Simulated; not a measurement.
**ZnPt3 under strain**

Theory: DFT PBEsol, scalar-relativistic, plane waves, PAW. Settings: 420 eV cutoff, 14×14×14 k-mesh, Gaussian smearing of 0.10 eV, no spin polarisation.

Starting point, cell and atoms relaxed:

```
CELL_PARAMETERS angstrom
3.87469 0.00000 0.00000
0.00000 3.87469 0.00000
0.00000 0.00000 3.87469
ATOMIC_POSITIONS crystal
Zn 0.00000 0.00000 0.00000
Pt 0.00000 0.50000 0.50000
Pt 0.50000 0.00000 0.50000
Pt 0.50000 0.50000 0.00000
```

Deformation: uniaxial strain along a, with the lengths of b and c and the atoms relaxed and the angles held, all within the symmetry that the strain leaves. Energies are extrapolated to zero smearing.

Spin–orbit coupling is left out, which can shift energies with elements as heavy as these.

| strain (%) | ΔE (meV/atom) | a (Å) | b (Å) | c (Å) |
| --- | --- | --- | --- | --- |
| -3.0 | 5.9 | 3.758 | 3.925 | 3.925 |
| -2.0 | 2.6 | 3.797 | 3.907 | 3.907 |
| -1.0 | 0.7 | 3.836 | 3.891 | 3.891 |
| +0.0 | 0.0 | 3.875 | 3.875 | 3.875 |
| +1.0 | 0.7 | 3.913 | 3.860 | 3.860 |
| +2.0 | 2.6 | 3.952 | 3.845 | 3.845 |
| +3.0 | 5.8 | 3.991 | 3.831 | 3.831 |

Q: What stiffness (1/V) d²E/dε² at zero strain does a cubic fit over all points give?

A: A cubic fit gives (1/V) d²E/dε² = 143 GPa at zero strain (Young's modulus along this axis, angles held).

Q: How does the free axis b answer a small strain?

A: Between the innermost points its strain is -0.40 times the applied one.

Wall time of the runs with 4 atoms in the input, where recorded: PBEsol single point, 13 s on one thread of Arm Neoverse V1; PBEsol cell relaxation (6 runs), 2 to 2.6 min each on one thread of Arm Neoverse V2. Launch command: `dft run input.yaml --threads 1 --pin off --max-ram 2560MiB --backend cpu --events-out ev --progress --plain --runs-dir out`. Each time covers all that its run computed. The hosts were shared with other jobs. The program was a development build.
